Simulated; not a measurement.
EuO:

```
CELL_PARAMETERS angstrom
0.00000 2.57195 2.57195
2.57195 0.00000 2.57195
2.57195 2.57195 0.00000
ATOMIC_POSITIONS crystal
Eu 0.00000 0.00000 0.00000
O 0.50000 0.50000 0.50000
```

Base run:

| Item | Value |
| --- | --- |
| Program | unnamed code |
| Functional | PBEsol |
| Potentials or basis | built-in PAW |
| Cutoff | 420 eV (not typed: the program's choice for these potentials) |
| k mesh | 9 × 9 × 9 |
| Occupations | fermi-dirac, width 0.05 eV |
| Spin | collinear spin, ferromagnetic start |
| Starting moments | [7.0, 0.0] μB |

Its results: band gap on the k mesh none (metal or under the smearing width); pressure -9.1 GPa; net moment 6.97 μB per cell; site moments Eu +6.61; O -0.08 μB.

**Question.** The run is repeated on the same cell with these changes: functional from PBEsol to PBE; occupations from fermi-dirac, width 0.05 eV to gaussian, width 0.028 eV. What comes out?

**Answer.** Band gap on the k mesh none (metal or under the smearing width); pressure -4.1 GPa; net moment 6.98 μB per cell; site moments Eu +6.62; O -0.08 μB.

Caveats: spin-orbit coupling is left out, which moves the levels of the heavy elements; a cell with one magnetic atom can't hold antiferromagnetic order, which such compounds often take; without U or exact exchange the f levels are misplaced, which can close gaps and shift moments and volumes; the PAW data sets come from PBE, with cores solved anew for the run's functional, which leaves a small shift of forces and pressure (some runs).

Wall time of the runs with 2 atoms in the input: PBEsol band structure, 4.3 s on 2 threads of Arm Neoverse V1; PBE single point, 4.5 s on 2 threads of Arm Neoverse N1. Launch command: `dft run input.yaml --threads 2 --pin off --max-ram 5632MiB --backend cpu --events-out ev --progress --plain --runs-dir out`. Each time covers all that its run computed. The hosts were shared, and the program was a development build.
